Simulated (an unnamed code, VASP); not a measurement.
One calculation of TlBr, two programs

INCAR

```
SYSTEM = TlBr
  PREC = Accurate
  ENCUT = 520
  EDIFF = 1E-7
  ISMEAR = -1
  SIGMA = 0.05
  LREAL = .False.
  LASPH = .True.
  NELM = 100
  ALGO = Normal
  ISIF = 2
  LWAVE = .False.
  LCHARG = .False.
  GGA = PE
  NBANDS = 17
```

File KPOINTS:

```
regular mesh
0
Gamma
  7 7 7
  0 0 0
```

The input POSCAR:

```
TlBr
1.0
    0.0000000000      3.3420417635      3.3420417635
    3.3420417635      0.0000000000      3.3420417635
    3.3420417635      3.3420417635      0.0000000000
Tl Br
1 1
Direct
    0.0025060000      0.0010580000     -0.0059300000
    0.4875010000      0.5066630000      0.4954570000
```

The input input.yaml:

```yaml
crystal:
  lattice:
    - [0.0, 3.3420417635, 3.3420417635]
    - [3.3420417635, 0.0, 3.3420417635]
    - [3.3420417635, 3.3420417635, 0.0]
  atoms:
    - { symbol: Tl, position: [0.002506, 0.001058, -0.00593] }
    - { symbol: Br, position: [0.487501, 0.506663, 0.495457] }
hamiltonian:
  xc: pbe
  pseudopotentials: { kind: paw }
kpoints:
  mp_grid: { grid: [7, 7, 7] }
scf:
  occupations: { method: fermi_dirac, width: 0.05 }
output:
  forces: true
  stress: true
  eigenvalues: true
```

Change from the starting cell: atoms moved at random, drawn with an rms of 0.05 Å.

Alike in both runs: task single point; functional PBE; k mesh 7 × 7 × 7; occupations fermi-dirac, width 0.05 eV; no spin polarisation.

```csv
,VASP,unnamed code
version,VASP 6.6.1,unnamed code
potentials or method,"VASP PAW PBE potentials, release 64 (Tl_d, Br)",unnamed-code PAW
plane-wave cutoff (eV),520,420
valence electrons in the cell,20,20
```

```tsv
	VASP	unnamed code	unnamed code less VASP
gap on the k mesh at the Fermi level (eV)	2.44	2.43	-0.006
least direct gap on the mesh (eV)	2.44	2.43	-0.006
pressure (GPa)	0.7	0.7	+0.03
rms of the force components (eV/Å)	0.022	0.022	-0.0002
```

Atom by atom the forces differ by 0.000 eV/Å (rms over components). With one functional, cell and mesh, what is left measures potentials, basis and numerics.

Caveats: spin-orbit coupling is left out, which as a rule narrows the gap of such compounds by several tenths of an eV; an odd mesh through Γ misses points on the zone boundary, where band edges often lie (VASP); odd divisions of the mesh miss points on the zone boundary, where band edges often lie, so the gap on the mesh can be too wide (unnamed code).

Run times:

|  | VASP | unnamed code |
| --- | --- | --- |
| wall time | not given | 9.5 s |
| run on | 1 core | 2 threads |
| processor | Intel Xeon 6975P-C (Granite Rapids) | Arm Neoverse V1 |
| launch command | `mpirun -np 1 vasp_std > vasp.out` | `dft run input.yaml --threads 2 --pin off --max-ram 5120MiB --backend cpu --events-out ev --progress --plain --runs-dir out` |

Each time is that of a single run on a host shared with other jobs, which can slow it. A run may also have computed things that aren't shown. The unnamed code was a development build. These times show the scale of the cost.
